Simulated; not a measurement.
## Compressing TiAl$_{2}$: a fit and a missing row

TiAl$_{2}$, Cmmm, a = 3.933 Å, b = 12.149 Å, c = 4.008 Å. The structure is a COD entry; whether it is the stable form wasn't checked. The program: PBE, PAW, 420 eV, Γ-centred 10×10×10 mesh on 6 atoms, Gaussian smearing 0.10 eV; no spin polarisation. Shape and atoms are relaxed at each volume; pressure is positive in compression.

| V (Å³/atom) | P (GPa) |
| --- | --- |
| 14.045 | ? |
| 14.524 | 12.38 |
| 15.002 | 7.62 |
| 15.481 | 3.53 |
| 15.960 | 0.01 |
| 16.439 | -3.00 |
| 16.917 | -5.60 |
| 17.556 | -8.49 |

Question: Take V0 = 15.960 Å³/atom, count pressures from its P0 = 0.01 GPa, fit the third-order Birch–Murnaghan form to the other rows, and predict the missing pressure.

Answer: With the Eulerian strain f = ½[(V0/V)^(2/3) − 1] and y = (P − P0)/[3f(1 + 2f)^(5/2)], the form is the line y = B0 + 1.5 B0 (B0′ − 4) f. Rows (f, y): 0.03244, 108.6; 0.02107, 108.6; 0.01026, 108.7; -0.00976, 108.0; -0.01904, 108.2; -0.03078, 107.9. Means f = 0.0006983, y = 108.33; Σ(Δf)² = 0.003004, ΣΔfΔy = 0.03716; the slope is their ratio. y = 108.3 + 12.37 f GPa, so B0 = 108.3 GPa and B0′ = 4 + 2 × (12.37)/(3 × 108.3) = 4.08. At V = 14.045, f = 0.04447, y = 108.85 and P = 17.98 GPa. The run gave 17.93 GPa, so the fit is 0.05 GPa too high, a small miss on the scale of the series.

Wall-clock times with 6 atoms in the input, where recorded: PBE fixed-volume relaxation (7 runs), 71 s to 2.2 min each on one thread of Intel Xeon Platinum 8259CL (Skylake/Cascade Lake); PBE cell relaxation, 4.3 min on one thread of Intel Xeon at 2.5 GHz (Skylake/Cascade Lake). This isn't a like-for-like benchmark. The hosts were shared, and the program was a development build.
